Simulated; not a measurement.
# LaZn: the crystal squeezed far

One table from this session's results is given with a row withheld; the runs are named, their logs left out.

Computed with an electronic-structure code (DFT, PBE, PAW with the program's default frozen-core files, scalar-relativistic, unless a step's input says otherwise).

### The system as given

The structure is cubic, space group Pm-3m (No. 221). The conventional cell has a = 3.750 Å, b = 3.750 Å, c = 3.750 Å, α = 90.00°, β = 90.00°, γ = 90.00°. La (site symmetry m-3m) has 8 Zn at 3.25 Å as nearest neighbours. Zn (site symmetry m-3m) is surrounded by 8 La at 3.25 Å.

As a file:

```
La Zn
1.0
     3.75000    0.00000    0.00000
     0.00000    3.75000    0.00000
     0.00000    0.00000    3.75000
La Zn
1 1
Direct
  0.50000 0.50000 0.50000
  0.00000 0.00000 0.00000
```

Whether this phase is the stable one at these pressures isn't tested.

Atoms are numbered in the order of the input: La1, Zn2.

Set-up of the first run:

input.yaml

```yaml
crystal:
  lattice:
    - [3.75, 0.0, 0.0]
    - [0.0, 3.75, 0.0]
    - [0.0, 0.0, 3.75]
  atoms:
    - { symbol: La, position: [0.5, 0.5, 0.5] }
    - { symbol: Zn, position: [0.0, 0.0, 0.0] }
kpoints:
  mp_grid: { grid: [10, 10, 10] }
  band_path:
    path:
      - [0.0, 0.0, 0.0]
      - [0.0, 0.5, 0.0]
      - [0.5, 0.5, 0.0]
      - [0.0, 0.0, 0.0]
      - [0.5, 0.5, 0.5]
      - [0.0, 0.5, 0.0]
      - [0.5, 0.5, 0.5]
      - [0.5, 0.5, 0.0]
    npoints: 6
scf:
  occupations: { method: fermi_dirac, width: 0.05 }
hamiltonian:
  xc: pbe
  pseudopotentials: { kind: paw }
output:
  forces: true
  stress: true
  eigenvalues: true
  populations: true
  write_density: true
  write_potential: true
  elf: true
  volumetric_format: npy
```

Command:

```console
$ dft run input.yaml --threads 1 --pin off --max-ram 2048MiB --backend cpu --events-out ev --progress --plain --runs-dir out
```

Steps of the session up to this table: Volume scaled by 1, PAW; Volume scaled by 0.65, PAW; Volume scaled by 0.6, PAW; Volume scaled by 0.45, PAW.

One of the session's tables, all rows but one given; the rest of the session is left out.

| method | volume over the first | volume (Å³/atom) | pressure (GPa) |
| --- | --- | --- | --- |
| PAW | 1 | 26.367 | 0.53 |
| PAW | 0.65 | ? | ? |
| PAW | 0.6 | 15.820 | 67.22 |
| PAW | 0.45 | 11.865 | 184.75 |

**Question.** Estimate the row for PAW, 0.65.

**Answer.** volume (Å³/atom): 17.139; pressure (GPa): 48.75. In the column «volume (Å³/atom)» it lies between PAW, 0.6 (15.820) and PAW, 1 (26.367).

Run times: 4 timed runs behind this (inputs of 2 atoms) needed 2.9 to 5.1 s of wall time each, on one thread of Arm Neoverse V1. The hosts were shared, so the times are rough. The program was a development build.
